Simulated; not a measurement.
**WN2: course of a relaxation**

Level of theory: DFT PBEsol+D3(BJ), scalar-relativistic, plane waves, PAW. (420 eV cutoff, 12×12×4 k-mesh, Gaussian smearing of 0.10 eV, no spin polarisation)

What was changed: biaxial strain in the a-b plane, c and atoms relaxed: -4.0 %.

Spin–orbit coupling is left out, which can shift energies with elements as heavy as these.

Command:

```bash
dft run input.yaml --threads 1 --pin off --max-ram 2560MiB --backend cpu --events-out ev --progress --plain --runs-dir out
```

Input:

```yaml
crystal:
  lattice:
    - [2.8635481511, 0.0, 0.0]
    - [-1.4317740756, 2.4799054439, 0.0]
    - [0.0, 0.0, 14.1326314274]
  atoms:
    - { symbol: W, position: [0.0, 0.0, 0.0] }
    - { symbol: W, position: [0.6666666667, 0.3333333333, 0.3333333333] }
    - { symbol: W, position: [0.3333333333, 0.6666666667, 0.6666666667] }
    - { symbol: "N", position: [0.3333333333, 0.6666666667, 0.9237246226] }
    - { symbol: "N", position: [0.0, 0.0, 0.7429420441] }
    - { symbol: "N", position: [0.0, 0.0, 0.2570579559] }
    - { symbol: "N", position: [0.6666666667, 0.3333333333, 0.0762753774] }
    - { symbol: "N", position: [0.6666666667, 0.3333333333, 0.5903912893] }
    - { symbol: "N", position: [0.3333333333, 0.6666666667, 0.4096087107] }
basis:
  ecutwfc: 420
kpoints:
  mp_grid: { grid: [12, 12, 4] }
hamiltonian:
  xc: pbesol
  dispersion: d3bj
scf:
  occupations: { method: gaussian, width: 0.1 }
output:
  forces: true
  stress: true
  eigenvalues: true
relax:
  adjacent_minimum: "off"
  f_tol: 0.008
  max_steps: 40
  cell: { stress_tol: 0.015, fix: [a, b, gamma] }
```

F is the free energy. Steps run on the plane waves of an earlier cell, but the last one, and at times one on the way, on a freshly chosen basis, so a repeated geometry can differ a little in energy. The held parts of the cell keep their stress, so P needn't end at zero.

Steps:

```tsv
step	F − F(1) (eV)	largest force component (eV/Å)	V (Å³/atom)	P (GPa)
1	0.0000	0.571	11.151	23.10
2	-0.0365	0.005	11.119	18.80
3	-0.0338	0.008	11.224	18.11
4	-0.0352	0.000	11.188	18.37
5	-0.0363	0.001	11.188	18.39
```

Relaxed structure:

```xyz
9
Lattice="2.8635 0.0000 0.0000 -1.4318 2.4799 0.0000 0.0000 0.0000 14.1792" Properties=species:S:1:pos:R:3 pbc="T T T"
W     0.0000    0.0000    0.0000
W     1.4318    0.8266    4.7264
W     0.0000    1.6533    9.4528
N     0.0000    1.6533   13.0797
N     0.0000    0.0000   10.5523
N     0.0000    0.0000    3.6269
N     1.4318    0.8266    1.0995
N     1.4318    0.8266    8.3533
N     0.0000    1.6533    5.8259
```

The structure is trigonal, space group R-3m (No. 166). Conventional cell: a = 2.864 Å, b = 2.864 Å, c = 14.179 Å, α = 90.00°, β = 90.00°, γ = 120.00°. W (site symmetry -3m) has 6 N at 1.99 Å as nearest neighbours. N (site symmetry 3m) has 3 W at 1.99 Å as nearest neighbours.

The run converged. Time: 110 s on 1 thread of Arm Neoverse V1 (shared host), peak memory 0.51 GiB.